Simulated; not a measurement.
**Al₂HgSe₄, a database entry at a rescaled volume**

```yaml
crystal:
  lattice:
    - [0.00000, 5.68483, 0.00000]
    - [5.68483, 0.00000, 0.00000]
    - [2.84242, 2.84242, -5.34821]
  atoms:
    - { symbol: Al, position: [0.75000, 0.25000, 0.50000] }
    - { symbol: Hg, position: [0.00000, 0.00000, 0.00000] }
    - { symbol: Se, position: [0.40300, 0.41300, 0.72400] }
    - { symbol: Se, position: [0.58700, 0.12700, 0.27600] }
    - { symbol: Se, position: [0.87300, 0.86300, 0.72400] }
    - { symbol: Se, position: [0.13700, 0.59700, 0.27600] }
    - { symbol: Al, position: [0.50000, 0.50000, 0.00000] }
```

The numbers come from plane-wave PAW DFT: PBE, no spin polarisation, 420 eV, 5×5×5 Γ-centred k points, fermi-dirac occupations (width 0.1144 eV). Nothing was relaxed.

**Question.** Give the Bader charges.

**Answer.** Bader charges in e: Al +2.15, Hg +0.36, Se -1.16. In the mean Al gives up most and Se takes most.

**Question.** Is the cell too large or too small?

**Answer.** The pressure is 4.8 GPa (compression positive), so with the atoms held at these fractions the cell would first expand.

**Question.** What is the formation energy?

**Answer.** -0.67 eV an atom against the elements' usual phases (free molecules for gases, crystals otherwise, with no correction for O₂ or N₂), so it is bound against them; other compounds may still compete. Relaxing would lower it.

**Question.** What is the band gap?

**Answer.** The gap is 1.69 eV, direct at the points sampled. A semilocal functional usually gives too small a gap.

**Question.** Which atom feels the largest force, and which way?

**Answer.** The largest is on Se6 (and as large on other atoms): 0.40 eV/Å, components (0.21, 0.18, -0.30). It makes 121° with the line to a nearest neighbour, Al7 at 2.37 Å.

Origin: a database entry at a rescaled volume. Caveats: no spin-orbit coupling, which can shift this gap by tenths of an eV.

Time and hardware: the run behind this (7 atoms in its input) took 3.1 min of wall time on one thread (processor not recorded). The command was `dft run input.yaml --threads 1 --pin off --max-ram 2560MiB --backend cpu --events-out ev --progress --plain --runs-dir out`. The program was a development build.
